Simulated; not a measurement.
CsMgPO4: Field gradients at the nuclei

The cell is a refined structure from the COD, its atoms then relaxed with PBE in this cell.

Space group Pnma (No. 62); a = 8.9327, b = 5.5277, c = 9.6487 Å.

| site | Wyckoff | site symmetry | x | y | z |
| --- | --- | --- | --- | --- | --- |
| Cs | 4c | .m. | 0.5010 | 0.2500 | 0.7010 |
| Mg | 4c | .m. | 0.3249 | 0.2500 | 0.0804 |
| P | 4c | .m. | 0.2114 | 0.2500 | 0.4202 |
| O13 | 4c | .m. | 0.2678 | 0.2500 | 0.2697 |
| O17 | 8d | 1 | 0.2734 | 0.0225 | 0.4950 |
| O25 | 4c | .m. | 0.0389 | 0.2500 | 0.4241 |

One atom of each set is listed.

Level of theory: DFT, PBE, plane waves and PAW, scalar-relativistic, 420 eV cutoff, Γ-centred 3×4×3 k-points, Fermi–Dirac smearing 0.02 eV.

Conventions: |V_zz| ≥ |V_yy| ≥ |V_xx|, η = (V_xx − V_yy)/V_zz, C_Q = eQV_zz/h.

¹³³Cs: I = 7/2, Q = -3.430 mb; ²⁵Mg: I = 5/2, Q = 199.4 mb; O-17: I = 5/2, Q = -25.58 mb. Q values from Pyykkö, Mol. Phys. 116, 1328 (2018).

| site | atoms | first shell | V_zz (10²¹ V/m²) | η | C_Q (MHz) |
| --- | --- | --- | --- | --- | --- |
| Cs | 4 | 15 O at 3.11–4.04 Å; also 5 P at 3.75–3.96 Å, 4 Mg at 3.81–3.98 Å | 1.57 | 0.45 | -0.130 |
| Mg | 4 | 4 O at 1.90–1.93 Å | -0.49 | 0.44 | -2.35 |
| P | 4 | 4 O at 1.54–1.55 Å | 0.37 | 0.30 | – |
| O13 | 4 | 1 P at 1.54 Å, 1 Mg at 1.90 Å, angle 176° | 8.96 | 0.06 | -5.54 |
| O17 | 8 | 1 P at 1.55 Å, 1 Mg at 1.93 Å, angle 132°; also 2 Cs at 3.11–3.15 Å | 8.48 | 0.10 | -5.24 |
| O25 | 4 | 1 P at 1.54 Å, 1 Mg at 1.91 Å, angle 177° | 9.23 | 0.00 | -5.71 |

At O13, O17 and O25 V_zz points along the shorter of its two bonds, to P (within 3°) in each case.

P has no stable isotope with a ground-state quadrupole moment in the table, so no C_Q is given.

Without spin–orbit coupling (the program notes it for Cs) the gradients can shift by some per cent, and by up to a factor of two, as the program warns.

The relaxation (6 steps) took 3.1 min of wall time (3 min of CPU time) and 1.2 GiB at its peak, on 1 thread of Intel Xeon Platinum 8488C (Sapphire Rapids) (x86_64; 16 cores open to the job, memory cap 3.0 GiB, no GPU), a shared host with a load of 0.2 a core.
